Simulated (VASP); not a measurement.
Wanted: the native input for a VASP 6.6.1 run.

```
Task                   : single point
Functional             : PBE
Potentials or basis    : VASP PAW PBE potentials, release 64 (Ni, Ti_sv)
Cutoff                 : 520 eV
k mesh                 : 9 × 9 × 9
Occupations            : fermi-dirac, width 0.05 eV
Spin                   : collinear spin, typed start
Starting moments       : [1.0, 1.0] μB
Dipole correction      : no
Further INCAR settings : ALGO = Fast; EDIFF = 1e-07; NBANDS = 22
```

The structure of TiNi lies in POSCAR:

```
TiNi
1.0
    2.9270680729      0.0000000000      0.0000000000
    0.0000000000      2.9270680729      0.0000000000
    0.0000000000      0.0000000000      2.9270680729
Ni Ti
1 1
Direct
    0.0000000000      0.0000000000      0.0000000000
    0.5000000000      0.5000000000      0.5000000000
```

The cell comes from a database or a generator and needn't be the stable form of this composition.

The cell isn't the ideal one: volume scaled by 0.94.

These files were run (other wordings do the same):

INCAR

```
ALGO = Fast
EDIFF = 1E-7
ENCUT = 520
GGA = PE
ISIF = 2
ISMEAR = -1
ISPIN = 2
LASPH = True
LCHARG = True
LELF = True
LMAXMIX = 4
LORBIT = 11
LREAL = False
LVHAR = True
LWAVE = False
MAGMOM = 1 1
NBANDS = 22
NELM = 150
PREC = Accurate
SIGMA = 0.05
```

KPOINTS

```
k-points
0
Gamma
  9 9 9
```

Potentials or basis: VASP PAW PBE potentials, release 64 (Ni, Ti_sv).

Launch:

```sh
$ cat potpaw_PBE.64/Ni/POTCAR potpaw_PBE.64/Ti_sv/POTCAR > POTCAR
$ mpirun -np 1 vasp_std > vasp.out
```

It gave:

* Pressure: 15.7 GPa
* Band gap on the k mesh: none (metal or under the smearing width)
* Net moment: 0.00 μB per cell
* Valence electrons inside the program's atomic spheres: Ni 9.48; Ti 10.36

Caveat: so large a pressure means that the cell lies far from this level's equilibrium, or that cutoff or potentials fall short.

Run time: 110 s on 1 thread of AMD EPYC 7571 (shared host), peak memory 0.13 GiB.
